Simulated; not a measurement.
Input file:

```yaml
crystal:
  lattice:
    - [2.8287553152, 0.0, 0.0]
    - [0.0, 2.8287553152, 0.0]
    - [0.0, 0.0, 2.8287553152]
  atoms:
    - { symbol: Be, position: [0.0, 0.0, 0.0] }
    - { symbol: Pd, position: [0.5, 0.5, 0.5] }
basis:
  ecutwfc: 420
kpoints:
  mp_grid: { grid: [14, 14, 14] }
  band_path:
    path:
      - [[0.0, 0.0, 0.0], [0.0, 0.5, 0.0], [0.5, 0.5, 0.0], [0.0, 0.0, 0.0], [0.5, 0.5, 0.5], [0.0, 0.5, 0.0]]
      - [[0.5, 0.5, 0.5], [0.5, 0.5, 0.0]]
    npoints: 14
hamiltonian:
  xc: pbe
scf:
  occupations: { method: gaussian, width: 0.1 }
  n_extra_bands: 6
output:
  forces: true
  stress: true
  eigenvalues: true
  populations: true
  dos: { projected: true, de: 0.02, nscf_kmesh: { grid: [21, 21, 21] } }
  bader: true
```

Command:
```bash
dft run input.yaml --threads 1 --pin off --max-ram 2560MiB --backend cpu --events-out ev --progress --plain --runs-dir out
```

Level of theory: DFT PBE, scalar-relativistic, plane waves, PAW.

Part of what the program printed, abridged:

```
scf.n_extra_bands = 6 over 10 filled bands (N_el = 20.0): the run solves 16 bands
Pseudopotentials: kind: paw
Pseudopotential: Be, paw, valence charge 2, recommended cutoff 420 eV (normal)
Pseudopotential: Pd, paw, valence charge 18, recommended cutoff 420 eV (normal)
Functional definition: PBE
Crystal: 2 atoms, lattice volume = 22.635 Å³
Basis set: ecut = 420 eV, 461 PW (Γ), exchange–correlation on 40×40×40 points (8 copies of the dense FFT grid, shifted against one another)
Bands: 16, of which v1, the nominal top of the filled ones, is band 10 counted from 1 (9 counted from 0)
Symmetry: 48 space group operations
Space group: Pm-3m (ITA 221), of the structure as read, at distance tolerance 2.8e-5 Å
k-points: 120 of 2744
Initial density: superposition of atomic densities (neutral atoms: chi_scale 0, normalization atom), corrected by the library's trained network
Initial wavefunctions: pseudopotential atomic-orbital guess
Functional: x = pbe(κ = 0.804, μ = 0.21951497), c = pbe(β = 0.06672455)
SCF iter   1: F=—  HF=-7066.773161 eV  |F-HF|=—  |Δ(HF+E_count)|=         —  Δρ=2.19e-3  dr2=9.41e-4  ethr=1.77e-3  ⟨swp⟩=5.1  Hψ=10429  notcnv=0  defer=3
SCF iter   2: F=—  HF=-7066.772935 eV  |F-HF|=—  |Δ(HF+E_count)|=   2.26e-4  Δρ=1.52e-3  dr2=6.00e-4  ethr=4.70e-6  ⟨swp⟩=1.2  Hψ=2933  notcnv=0  defer=6
SCF iter   3: F=—  HF=-7066.772869 eV  |F-HF|=—  |Δ(HF+E_count)|=   6.61e-5  Δρ=5.33e-4  dr2=7.17e-5  ethr=3.00e-6  ⟨swp⟩=2.1  Hψ=2376  notcnv=0  defer=7
SCF iter   4: F=—  HF=-7066.772855 eV  |F-HF|=—  |Δ(HF+E_count)|=   1.43e-5  Δρ=7.59e-5  dr2=1.07e-6  ethr=3.59e-7  ⟨swp⟩=2.2  Hψ=2397  notcnv=0  defer=7
SCF iter   5: F=-7066.772854 eV  HF=-7066.772854 eV  |F-HF|=4.76e-8  |Δ(HF+E_count)|=   1.80e-7  Δρ=1.95e-5  dr2=6.76e-8  ethr=5.37e-9  ⟨swp⟩=1.2  Hψ=1797  notcnv=0  defer=7
SCF iter   6: F=-7066.772854 eV  HF=-7066.772854 eV  |F-HF|=2.82e-11  |Δ(HF+E_count)|=   7.14e-9  Δρ=6.88e-7  dr2=3.98e-11  ethr=3.38e-10  ⟨swp⟩=5.0  Hψ=7380  notcnv=0
SCF 1 converged in 6 iterations: F = -7066.772854 eV  dr2 = 3.98e-11
SCF converged after 6 iterations
Free energy (F): -7066.772854 eV
Harris-Foulkes:  -7066.772854 eV  (|F-HF|=2.82e-11)
Internal energy: -7066.768197 eV  (E = F + TS)
E sigma→0 (E₀):  -7066.770526 eV
Entropy (-TS):   -0.004657 eV (-2.329 meV/atom)
Fermi energy:    16.560636 eV
--- Per-component energies (eV) ---
  E_band       = -195.648161
  E_kinetic    = 533.595419
  E_local      = -2226.988540  (includes V_loc(G=0)·N_el)
  E_nonlocal   = 219.824626
  E_hartree    = 920.742088
  E_xc         = -189.162640
  E_vxc        = -233.470013  (∫ρ·V_xc dr)
  E_paw        = -3809.146364  (= ΣΔE_a)
  E_vpaw       = -330.093905  (= ΣTr[D̂ρ^β])
  E_aug_tail   = 0.000184  (compensation charges beyond the density's cutoff)
  E_ewald      = -2515.632970
  E_smearing   = -0.004657  (= −TS)
--- Forces (eV/Å), atoms counted from 1 ---
  atom   1  Be     0.00000000     0.00000000     0.00000000
  atom   2  Pd     0.00000000     0.00000000     0.00000000
--- Stress (GPa, compression-positive) ---
       -0.018706       0.000000       0.000000
        0.000000      -0.018706       0.000000
        0.000000       0.000000      -0.018706
  P = ⅓ Tr σ = -0.0187 GPa (-0.187 kbar)
--- Band table (eV; the first three rows and the last of 120) ---
  k-point 0: bands = ["-68.7978", "-34.4393", "-34.4393", "-34.4393", "7.0273", "11.1051", "11.1051", "14.2655", "14.2655", "14.2655", "21.9016", "21.9016", "21.9016", "30.6799", "30.6799", "32.9854"]
  k-point 1: bands = ["-68.7972", "-34.4477", "-34.4386", "-34.4386", "7.1247", "11.1270", "11.1546", "14.1704", "14.1704", "14.2722", "21.5191", "22.0851", "22.0851", "30.5212", "31.0404", "33.0621"]
  k-point 2: bands = ["-68.7954", "-34.4712", "-34.4366", "-34.4366", "7.4081", "11.1891", "11.2946", "13.9201", "13.9201", "14.2910", "20.5812", "22.6001", "22.6001", "30.0921", "31.6535", "33.4993"]
  k-point 119: bands = ["-68.7599", "-34.5712", "-34.5712", "-34.5712", "10.3096", "10.3096", "10.3096", "15.3505", "15.3505", "21.1733", "22.1681", "22.1681", "22.1681", "23.1677", "23.1677", "23.1677"]
--- Löwdin populations: 2 sites ---
  site symbol q [e]
     0     Be      1.3920
     1     Pd     17.6040
  spilling = 0.050200 (of n_electrons = 20.000000)
--- Bader charges: 2 sites ---
  site symbol charge [e]  shift [e]
     0     Be      1.4191     0.0001
     1     Pd     -1.4191     0.0001
  estimated error of the sums over rays = 1.9e-4 e
```

The run converged.

The run took 17 s on 1 thread of Arm Neoverse V1, with other jobs on the host, peak memory 0.31 GiB.